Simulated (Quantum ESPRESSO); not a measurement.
**YS under changes of volume**

One of the cells (20.653 Å³/atom); the others are scaled copies at fixed shape and fractional positions:

```
Y S
1.0
     0.00000    2.74365    2.74365
     2.74365    0.00000    2.74365
     2.74365    2.74365    0.00000
Y S
1 1
Direct
  0.50000 0.50000 0.50000
  0.00000 0.00000 0.00000
```

- Program: Quantum ESPRESSO 7.5
- Functional: r2SCAN
- Potentials or basis: SG15 PBE 1.2
- Cutoff: 952 eV
- Density cutoff: 3810 eV
- k mesh: 6 × 6 × 6
- Occupations: fermi-dirac, width 0.05 eV
- Spin: no spin polarisation

| volume (Å³/atom) | energy over the lowest point (meV/atom) | pressure (GPa) |
| --- | --- | --- |
| 19.414 | 47.71 | 9.8 |
| 19.827 | 26.06 | 7.0 |
| 20.240 | ? | ? |
| 20.653 | 2.86 | 2.1 |
| 21.066 | 0.00 | 0.1 |
| 21.479 | 2.20 | -1.8 |
| 21.892 | 8.96 | -3.5 |

**Question.** What does the run at 20.240 Å³/atom give?

**Answer.** Energy over the lowest point 11.34 meV/atom; pressure 4.4 GPa.

Worked out: A Birch-Murnaghan fit of order 3 (a polynomial in V^(-2/3)) to the other rows has its minimum at 21.09 Å³/atom with B0 = V·E''(V) = 100 GPa and B' = 4.3. It gives 11.34 meV/atom at 20.240 Å³/atom, against the run's 11.34, and -dE/dV = 4.5 GPa, against 4.4.

Energies are extrapolated to zero smearing.

Caveats: the potentials were made for another functional, which shifts forces and pressure.

Timing: 7 timed runs behind this (r2SCAN single point; inputs of 2 atoms) needed 99 s to 1.8 min of wall time each (median 1.8 min), on 2 MPI ranks of Arm Neoverse V2. Launch command: `OMP_NUM_THREADS=1 mpirun -n 2 pw.x -nk 2 -in pw.in > pw.out`. The hosts were shared with other jobs, which can slow a run.
